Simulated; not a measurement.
# Elastic constants of YSb (Fm-3m), step by step

```
Y Sb
1.0
     0.00000    3.10467    3.10467
     3.10467    0.00000    3.10467
     3.10467    3.10467    0.00000
Y Sb
1 1
Direct
  0.50000 0.50000 0.50000
  0.00000 0.00000 0.00000
```

Computed, not measured; unless marked otherwise by r²SCAN, all-electron LAPW, scalar-relativistic. k mesh 12×12×12, strains of ±0.005, Fermi-Dirac smearing of 0.050 eV, basis error target 0.5 meV/atom. The cell was relaxed by PAW under this functional.

The cell is cubic and carries a residual pressure of -0.01 GPa at this level. Each strain component that symmetry leaves independent is applied at ±0.005, the ions relax wherever a strain frees them, and the stress (tension positive, GPa) is read. Shears are engineering strains, γ = 2ε.

```csv
strain,size,σxx,σyy,σzz,σyz,σxz,σxy
xx,-0.005,-0.7713,-0.0909,-0.0909,0.0000,0.0000,0.0000
xx,+0.005,0.7384,0.1035,0.1035,0.0000,0.0000,0.0000
yz,-0.005,0.0071,0.0063,0.0063,-0.1368,0.0000,0.0000
yz,+0.005,0.0071,0.0063,0.0063,0.1368,0.0000,0.0000
```

A central difference gives one constant, for example C11 ≈ (0.7384 − (-0.7713))/(0.01) = 151.0 GPa; the program then imposes the crystal's symmetry on the whole matrix.

Question: What are the independent elastic constants?

Answer: C11 = 151.0, C12 = 19.4, C44 = 27.4 GPa.

Question: Do they meet the Born conditions?

Answer: C11 − C12 = 131.5, C11 + 2C12 = 189.9 and C44 = 27.4 GPa must all be positive, so the crystal is elastically stable; that says nothing yet of its phonons.

Question: What moduli does a random aggregate of grains have?

Answer: B = (C11 + 2C12)/3 = 63.3 GPa. G_V = (C11 − C12 + 3C44)/5 = 42.7 and G_R = 5(C11 − C12)C44/(4C44 + 3(C11 − C12)) = 35.7, so G_H = 39.2 GPa. Then E = 9BG/(3B + G) = 97.5 GPa, ν = (3B − 2G)/(6B + 2G) = 0.243 and B/G = 1.61, on the brittle side of Pugh's 1.75 (a rule of thumb).

Question: With the density of 5.845 g/cm³, how fast does sound travel, and what Debye temperature follows?

Answer: 

| direction | slow (m/s) | middle (m/s) | fast (m/s) |
| --- | --- | --- | --- |
| [100] | 2163 | 2163 | 5082 |
| [110] | 2163 | 3354 | 4388 |
| [111] | 3010 | 3010 | 4131 |

The mean of v⁻³ over directions and branches gives v_m = 2817 m/s and θ_D = (ħ/k_B) v_m (6π²n)^(1/3) = 270 K, n being atoms per volume. Young's modulus spans 72 to 147 GPa over directions, and the universal anisotropy index is 0.98.

Question: How far do the constants move if PAW replaces LAPW in the same cell?

Answer: 

```csv
constant,LAPW (GPa),PAW (GPa),difference
C11,151.0,151.0,0.0
C12,19.4,19.5,0.1
C44,27.4,27.3,-0.1
```

Question: How far do the constants move if all-electron PAW (datasets made for the crystal) replaces LAPW in the same cell?

Answer: 

| constant | LAPW (GPa) | all-electron PAW (datasets made for the crystal) (GPa) | difference |
| --- | --- | --- | --- |
| C11 | 151.0 | 150.9 | -0.1 |
| C12 | 19.4 | 19.5 | 0.1 |
| C44 | 27.4 | 27.3 | -0.1 |

Question: How do the constants change if the ions are clamped to the homogeneous strain?

Answer: None moves by more than 0.3 GPa: by symmetry a homogeneous strain puts no force on these sites.

Caveats: responses of metals move with mesh and smearing; the frozen-core PAW files of the compared runs were fitted under PBE, their cores solved anew for this functional.

Run times: 4 timed runs behind this (r2SCAN elastic-constant; inputs of 2 atoms) took 2.9 to 6.3 min of wall time each, on one thread of Arm Neoverse V1. Launch command: `dft run input.yaml --threads 1 --pin off --max-ram 2560MiB --backend cpu --events-out ev --progress --plain --runs-dir out`. The hosts were shared with other jobs. The program was a development build.
